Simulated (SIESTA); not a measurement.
**Ir2Ru3 in SIESTA: convergence with vacuum**

Input of the first run (vacuum 6); the others differ in this setting and in those tied to it:

File Ir2Ru3.fdf:

```
SystemName                      Ir2Ru3
SystemLabel                     Ir2Ru3
NumberOfSpecies                 2
NumberOfAtoms                   5
%block ChemicalSpeciesLabel
  1  44 Ru
  2  77 Ir
%endblock ChemicalSpeciesLabel

LatticeConstant                 1.0 Ang
%block LatticeVectors
     2.7249110840     0.0000000000     0.0000000000
    -1.3624555420     2.3598422218     0.0000000000
     0.0000000000     0.0000000000    14.6614000000
%endblock LatticeVectors
AtomicCoordinatesFormat         Fractional
%block AtomicCoordinatesAndAtomicSpecies
     0.6666666700     0.3333333400     0.2046189313  1  Ru
     0.0000000000     0.0000000000     0.3523093853  2  Ir
     0.6666666700     0.3333333400     0.4999998393  1  Ru
     0.0000000000     0.0000000000     0.6476902933  2  Ir
     0.6666666700     0.3333333400     0.7953807474  1  Ru
%endblock AtomicCoordinatesAndAtomicSpecies

%block kgrid.MonkhorstPack
    8   0   0  0.0
    0   8   0  0.0
    0   0   1  0.0
%endblock kgrid.MonkhorstPack
XC.Functional                   GGA
XC.Authors                      PBE
PAO.BasisSize                   DZP
PAO.EnergyShift                 0.003 Ry
Mesh.Cutoff                     800 Ry
OccupationFunction              FD
ElectronicTemperature           0.05 eV
Slab.DipoleCorrection           vacuum
MaxSCFIterations                120
SCF.MustConverge                false
SCF.Mixer.Method                Pulay
SCF.Mixer.Weight                0.25
SCF.Mixer.History               8
SCF.DM.Tolerance                5.0e-05
SCF.H.Tolerance                 1.0e-03 eV
WriteForces                     true
Charge.Mulliken                 end
%block PAO.Basis
  Ru 5
  n=4 0 2
    2.997 0.000
  n=5 0 2
    8.634 0.000
  n=4 1 2
    3.435 0.000
  n=5 1 1
    8.634
  n=4 2 2
    5.937 0.000
  Ir 5
  n=5 0 2
    2.793 0.000
  n=6 0 2
    6.789 0.000
  n=5 1 2
    3.326 0.000
  n=6 1 1
    6.789
  n=5 2 2
    5.613 0.000
%endblock PAO.Basis
```

Potentials or basis: PseudoDojo 0.4 standard (PBE files), DZP (energy shift 0.003 Ry; two zetas on semicore shells).

The run is started by

```sh
$ siesta < Ir2Ru3.fdf > Ir2Ru3.out 2>&1
```

Hardware: 1 thread of Arm Neoverse V1 (shared host).

| vacuum | energy less the tightest run, at zero smearing (meV/atom) | largest force (eV/Å) | SCF cycles | CPU time (s) | peak memory (GiB) |
| --- | --- | --- | --- | --- | --- |
| 6 | -1.49 | 0.384 | 16 | 170 | 0.58 |
| 8 | 0.04 | 0.375 | 16 | 180 | 0.6 |
| 10 | 0.00 | 0.378 | 16 | 170 | 0.6 |
| 12 | 0.00 | 0.376 | 17 | 180 | 0.61 |
| 15 | 0.01 | 0.377 | 15 | 170 | 0.65 |
| 20 | 0.00 | 0.376 | 17 | 180 | 0.64 |

Against the tightest run, the energy stays within 1 meV/atom from 8 on; the largest force stays within 0.005 eV/Å from 8 on. The tightest run that finished is the yardstick and may itself not be fully converged.

Caveat, for the tightest run too: the valence orbitals were made in a potential fitted to the semicore shell under them, which widens gaps by tenths of an eV or more; the basis of atomic orbitals isn't converged, which shifts pressures, moduli and gaps. Spin-orbit coupling is left out, which matters for the levels of Ir.
